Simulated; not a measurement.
# K2S (Fm-3m): notebook

The runs below take K2S through band structure, with PBEsol.

Program: an electronic-structure code. These are calculated values, not measurements. Logs are shortened: lines on timing, memory, paths and dates and some standing lists are left out, and cuts for length are marked.

**1. The structure**

Symmetry: Fm-3m, No. 225, cubic system. Conventional cell: a = 7.414 Å, b = 7.414 Å, c = 7.414 Å, α = 90.00°, β = 90.00°, γ = 90.00°. Around K (site symmetry -43m) lie 4 S at 3.21 Å. Around S (site symmetry m-3m) lie 8 K at 3.21 Å.

The cell is a database's computed one.

**2. Band structure, PBEsol**

File input.yaml:

```yaml
crystal:
  lattice:
    - [0.0, 3.7069394613, 3.7069394613]
    - [3.7069394613, 0.0, 3.7069394613]
    - [3.7069394613, 3.7069394613, 0.0]
  atoms:
    - { symbol: K, position: [0.25, 0.25, 0.25] }
    - { symbol: K, position: [0.75, 0.75, 0.75] }
    - { symbol: S, position: [0.0, 0.0, 0.0] }
kpoints:
  mp_grid: { grid: [6, 6, 6] }
  band_path:
    path:
      - [0.0, 0.0, 0.0]
      - [0.5, 0.0, 0.5]
      - [0.5, 0.25, 0.75]
      - [0.375, 0.375, 0.75]
      - [0.0, 0.0, 0.0]
      - [0.5, 0.5, 0.5]
      - [0.625, 0.25, 0.625]
      - [0.5, 0.25, 0.75]
    npoints: 10
scf:
  occupations: { method: fermi_dirac, width: 0.05 }
hamiltonian:
  xc: pbesol
  pseudopotentials: { kind: all_electron, lapw: { basis_error: 0.002 } }
output:
  forces: true
  stress: true
  eigenvalues: true
```

Potentials or basis: all-electron LAPW, scalar-relativistic.

Started as:

```sh
$ dft run input.yaml --threads 2 --pin off --max-ram 8192MiB --backend cpu --events-out ev --progress --plain --runs-dir out
```

Log:

```text
Warning: RAYON_NUM_THREADS=2 ignored (pool sized by the plan → 2); use --threads N
LAPW: plane waves up to 5.593 Å⁻¹, error target 2.0e-3 eV per atom; small_component_spin mean_spin; S in spheres of 1.557 Å, 14 of its electrons in bands, Dirac shells []; K in spheres of 1.653 Å, 9 of its electrons in bands, Dirac shells [] (how accurate: hamiltonian.pseudopotentials.lapw.basis_error, Limitations)
Engine: dft, x86_64-unknown-linux-gnu
Pseudopotentials: kind: all_electron
Pseudopotential: K, LAPW, valence charge 9, lapw/all_electron/scalar/gaussian/K, Koelling and Harmon's equation, gaussian nucleus
Pseudopotential: S, LAPW, valence charge 14, lapw/all_electron/scalar/gaussian/S, Koelling and Harmon's equation, gaussian nucleus
Functional definition: PBEsol
  exchange = pbesol_x
  correlation = pbesol_c
Crystal: 3 atoms, lattice volume = 101.877 Å³
Basis set: ecut = 119.20066806776687 eV, 307 PW (Γ), exchange–correlation at level 2
Bands: 20, of which v1, the nominal top of the filled ones, is band 16 counted from 1 (15 counted from 0)
Symmetry: 48 space group operations
Space group: Fm-3m (ITA 225), of the structure as read, at distance tolerance 4.7e-5 Å
k-points: 16 of 216
Non-local potential: K, projectors of the file, none
Non-local potential: S, projectors of the file, none
Initial density: superposition of atomic densities (chi_scale 0.1, normalization cell, long waves kept (reshape's long-wave potential 0.00 eV rms))
Initial wavefunctions: plane waves of lowest kinetic energy (no species holds an atomic orbital)
Functional: x = pbesol(κ = 0.804, μ = 0.12345679012345678), c = pbesol(β = 0.046)
iter 1 solved again at ethr=8.91e-3 eV; its pass at ethr=1.00e-1 eV (dr2=2.85e0 eV) is discarded
SCF iter   1: F=—  HF=-43575.824702 eV  |F-HF|=—  |Δ(HF+E_count)|=         —  Δρ=2.86e-2  dr2=2.85e0  ethr=8.91e-3  ⟨swp⟩=2.1  Hψ=2171  notcnv=0
preconditioner: auto → none  [insulator: Δε(μ)=3.834 eV  Ē_g=14.069 eV  σ=0.050 eV  W_gap=1.00  n_scr=14 (ndim 8)  ℏωp=16.5 eV  f_vac=0.000  D(μ)=0.00/eV (n_scr^D=0)  ε∞_Penn≈2.4]
iter 2 solved again at ethr=1.84e-4 eV; its pass at ethr=8.90e-3 eV (dr2=5.90e-2 eV) is discarded
SCF iter   2: F=—  HF=-43574.664601 eV  |F-HF|=—  |Δ(HF+E_count)|=    1.16e0  Δρ=6.95e-3  dr2=5.89e-2  ethr=1.84e-4  ⟨swp⟩=2.4  Hψ=1819  notcnv=0  defer=1
SCF iter   3: F=—  HF=-43574.493412 eV  |F-HF|=—  |Δ(HF+E_count)|=   1.71e-1  Δρ=4.46e-3  dr2=7.34e-2  ethr=1.84e-4  ⟨swp⟩=3.1  Hψ=1180  notcnv=0
SCF iter   4: F=—  HF=-43574.494229 eV  |F-HF|=—  |Δ(HF+E_count)|=         —  Δρ=5.10e-4  dr2=3.61e-4  ethr=1.84e-4  ⟨swp⟩=2.8  Hψ=1099  notcnv=0
the basis was enlarged: its passes take 111.9 KiB over the memory plan, 2 of 2 planned eigensolver slots
SCF iter   5: F=—  HF=-43574.494383 eV  |F-HF|=—  |Δ(HF+E_count)|=   1.54e-4  Δρ=1.27e-4  dr2=5.49e-5  ethr=1.13e-6  ⟨swp⟩=3.0  Hψ=1093  notcnv=0
SCF iter   6: F=—  HF=-43574.494465 eV  |F-HF|=—  |Δ(HF+E_count)|=   8.18e-5  Δρ=1.73e-5  dr2=8.35e-7  ethr=1.71e-7  ⟨swp⟩=3.0  Hψ=1071  notcnv=0
SCF iter   7: F=-43574.494467 eV  HF=-43574.494467 eV  |F-HF|=8.02e-8  |Δ(HF+E_count)|=   2.48e-6  Δρ=4.16e-6  dr2=4.38e-8  ethr=2.61e-9  ⟨swp⟩=3.1  Hψ=1090  notcnv=0
SCF 1 converged in 7 iterations: F = -43574.494467 eV  dr2 = 4.38e-8
NSCF: frozen V_eff on 71 k-points
SCF converged after 7 iterations
Free energy (F): -43574.494467 eV
Harris-Foulkes:  -43574.494467 eV  (|F-HF|=8.02e-8)
Internal energy: -43574.494467 eV  (E = F + TS)
E sigma→0 (E₀):  -43574.494467 eV
Fermi energy:    4.164681 eV
--- Per-component energies (eV) ---
  E_band       = -1483.140983
  E_kinetic    = 43838.444248
  E_xc         = -2457.250975
  E_electrostatic = -84955.687741  (all electrons and nuclei)
  E_smearing   = -0.000000  (= −TS)
  E_closure    = 0.000000  (closes the sum)
  E_atoms      = -43564.693474  (free atoms, spherical and without spin; not in F)
  Σ components = -43574.494467   (vs F -43574.494467, Δ=0.00e0)
  Basis errors (estimates in eV, not in F): energy 7.3e-4 per atom: plane waves 6.5e-4 (3.7e-4 summed), levels above the bands 1.2e-49, relativity 4.4e-8, radial functions 7.3e-5, core shells 1.9e-7; eigenvalues (radial functions only) 4.1e-6; not estimated: angular momenta, meshes, grids; target (lapw.basis_error) 2.0e-3; muffin-tin radii S 1.557 Å, K 1.653 Å
--- Forces (eV/Å), atoms counted from 1 ---
  atom   1  K      0.00000000    -0.00000000    -0.00000000
  atom   2  K      0.00000000     0.00000000    -0.00000000
  atom   3  S     -0.00000000     0.00000000    -0.00000000
  max |Σ_I F_I| component: 1.39e-17 eV/Å
--- Stress (GPa, compression-positive) ---
       -0.586343      -0.000000       0.000000
       -0.000000      -0.586343      -0.000000
        0.000000      -0.000000      -0.586343
  P = ⅓ Tr σ = -0.5863 GPa (-5.863 kbar)
--- Band table (eV; the first three rows and the last of 16) ---
  k-point 0: bands = ["-199.3931", "-144.4491", "-144.4491", "-144.4491", "-26.1231", "-26.0397", "-9.7855", "-9.7855", "-9.7855", "-9.5443", "-9.5443", "-9.5443", "-6.6729", "2.7167", "2.7167", "2.7167", "5.1853", "8.3273", "8.3273", "10.3434"]
  k-point 1: bands = ["-199.3931", "-144.4491", "-144.4491", "-144.4491", "-26.1173", "-26.0451", "-9.7796", "-9.7715", "-9.7715", "-9.5883", "-9.5626", "-9.5626", "-6.6183", "2.5343", "2.7490", "2.7490", "5.7378", "8.3671", "8.3671", "9.7700"]
  k-point 2: bands = ["-199.3931", "-144.4491", "-144.4491", "-144.4491", "-26.1015", "-26.0598", "-9.7737", "-9.7316", "-9.7316", "-9.6651", "-9.6108", "-9.6108", "-6.5164", "2.3338", "2.8141", "2.8141", "6.7576", "8.5293", "8.5293", "8.7607"]
  k-point 15: bands = ["-199.3931", "-144.4491", "-144.4491", "-144.4491", "-26.0869", "-26.0731", "-9.9766", "-9.8676", "-9.7656", "-9.5950", "-9.4990", "-9.4830", "-6.4210", "2.3380", "2.7164", "2.9018", "6.4841", "8.3525", "8.9438", "9.7627"]
```

Wall time 7.5 s (2 threads of Intel Xeon Platinum 8259CL at 2.50GHz (Skylake/Cascade Lake), shared host); peak memory 0.29 GiB.

What came out:

```
Free energy             : -43574.4945 eV
Pressure                : -0.6 GPa
Band gap on the k mesh  : 2.27 eV, indirect (least direct gap 2.47 eV)
Band gap along the path : 2.27 eV, indirect (least direct gap 2.47 eV)
```

Levels at the corners of the path, in eV from the valence-band top:
| point | band 14 | band 15 | band 16 | band 17 | band 18 | band 19 |
| --- | --- | --- | --- | --- | --- | --- |
| Γ | -0.20 | -0.20 | -0.20 | 2.27 | 5.41 | 5.41 |
| X | -0.76 | 0.00 | 0.00 | 3.42 | 5.22 | 6.53 |
| W | -0.39 | -0.39 | -0.02 | 3.63 | 5.70 | 5.70 |
| K | -0.56 | -0.21 | -0.02 | 3.64 | 5.38 | 6.24 |
| Γ | -0.20 | -0.20 | -0.20 | 2.27 | 5.41 | 5.41 |
| L | -0.63 | -0.07 | -0.07 | 4.62 | 4.92 | 5.76 |
| U | -0.56 | -0.21 | -0.02 | 3.64 | 5.38 | 6.24 |
| W | -0.39 | -0.39 | -0.02 | 3.63 | 5.70 | 5.70 |

**3. Band structure, PBEsol**

Edit input.yaml of step 2 so:

```diff
@@ -26,3 +26,6 @@
   xc: pbesol
-  pseudopotentials: { kind: all_electron, lapw: { basis_error: 0.002 } }
+  pseudopotentials:
+    kind: all_electron
+    lapw: { basis_error: 0.002 }
+    relativity: none
 output:
```

Potentials or basis: all-electron LAPW, non-relativistic.

Started as:

```sh
$ dft run input.yaml --threads 2 --pin off --max-ram 8192MiB --backend cpu --events-out ev --progress --plain --runs-dir out
```

Run time: 11 s. Hardware: 2 threads of Intel Xeon Platinum 8259CL at 2.50GHz (Skylake/Cascade Lake), shared host; peak memory 0.3 GiB.

Results (log left out):

- Free energy: -43414.7127 eV
- Pressure: -0.6 GPa
- Band gap on the k mesh: 2.33 eV, indirect (least direct gap 2.53 eV)
- Band gap along the path: 2.33 eV, indirect (least direct gap 2.53 eV)

Levels at the corners of the path, in eV from the valence-band top:
```tsv
point	band 14	band 15	band 16	band 17	band 18	band 19
Γ	-0.20	-0.20	-0.20	2.33	5.39	5.39
X	-0.75	0.00	0.00	3.42	5.23	6.53
W	-0.38	-0.38	-0.02	3.63	5.71	5.71
K	-0.55	-0.21	-0.02	3.64	5.40	6.25
Γ	-0.20	-0.20	-0.20	2.33	5.39	5.39
L	-0.62	-0.07	-0.07	4.63	4.97	5.74
U	-0.55	-0.21	-0.02	3.64	5.40	6.25
W	-0.38	-0.38	-0.02	3.63	5.71	5.71
```

As with any semilocal functional, this PBEsol gap is likely too small.
